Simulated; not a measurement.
## YbPd: all-electron results

```xyz
2
Lattice="3.4470 0.0000 0.0000 0.0000 3.4470 0.0000 0.0000 0.0000 3.4470" Properties=species:S:1:pos:R:3 pbc="T T T"
Yb    1.7235    1.7235    1.7235
Pd    0.0000    0.0000    0.0000
```

Atom numbers follow the list: Yb1, Pd2.

The cell is COD entry 1523885, as deposited and not checked against the literature; nothing was relaxed.

Spin polarisation is left out, and whether a magnetic state lies lower isn't shown here. Semilocal functionals without U also describe localised f shells poorly.

Spin–orbit coupling is left out, though it moves levels of the heavy atoms by tenths of an eV or more.

All numbers below come from DFT, PBE, all-electron LAPW, scalar-relativistic.

Sampling and basis: a Γ-centred 11×11×11 k mesh, Fermi–Dirac smearing of 0.03 eV, basis error target 0.25 meV/atom, no spin polarisation.

| Property | Result |
| --- | --- |
| Löwdin charges (with 0.14 e of the cell spilling out of the atomic basis, so their sizes and signs hang on that basis) | Yb1 -0.55, Pd2 0.69 e |
| Volume per atom | 20.48 Å³ |

Question: Band gap: what does the calculation give?

Answer: None at this level of theory (metallic, semimetallic, or a small gap that the functional closes).

Question: Density of states at the Fermi level (0.2 eV bin): what does the calculation give?

Answer: 2.19 states/eV per cell.

Question: Give the computed value. Pressure at this cell.

Answer: 3.68 GPa.

The run behind this (2 atoms in its input) took 69 s of wall time on one thread (processor not recorded). Launch command: `dft run input.yaml --threads 1 --pin off --max-ram 3072MiB --backend cpu --events-out ev --progress --plain --runs-dir out`. The program was a development build.
